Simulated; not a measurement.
NaPt under changes of volume

One of the cells (17.210 Å³/atom); the others are scaled copies at fixed shape and fractional positions:

```
CELL_PARAMETERS angstrom
2.85097 0.00000 0.00000
-1.42548 2.46901 0.00000
0.00000 0.00000 4.88983
ATOMIC_POSITIONS crystal
Pt 0.33333 0.66667 0.00000
Na 0.66667 0.33333 0.50000
```

The cell comes from a database or a generator and needn't be the stable form of this composition.

- Program: an electronic-structure code
- Functional: PBE
- Potentials or basis: built-in PAW
- Cutoff: 420 eV (not typed: the program's choice for these potentials)
- k mesh: 11 × 11 × 6
- Occupations: fermi-dirac, width 0.05 eV
- Spin: no spin polarisation

```tsv
volume (Å³/atom)	energy over the lowest point (meV/atom)	pressure (GPa)
16.177	?	?
16.522	6.63	3.6
16.866	1.14	1.5
17.210	0.00	-0.4
17.554	2.71	-2.1
17.898	8.81	-3.6
18.243	17.90	-4.9
```

What does the run at 16.177 Å³/atom give?

Energy over the lowest point 17.05 meV/atom; pressure 6.1 GPa.

Worked out: A Birch-Murnaghan fit of order 3 (a polynomial in V^(-2/3)) to the other rows has its minimum at 17.13 Å³/atom with B0 = V·E''(V) = 92 GPa and B' = 5.3 at fixed shape and positions, which overstates the stiffness. It gives 17.12 meV/atom at 16.177 Å³/atom, against the run's 17.05, and -dE/dV = 6.1 GPa, against 6.1.

Energies are extrapolated to zero smearing.

Time and hardware: 7 timed runs behind this (PBE single point; inputs of 2 atoms) took 1.7 to 2.4 s of wall time each (median 1.7 s), on 2 threads of Arm Neoverse V1. Launch command: `dft run input.yaml --threads 2 --pin off --max-ram 5120MiB --backend cpu --events-out ev --progress --plain --runs-dir out`. The hosts were shared, and the program was a development build.
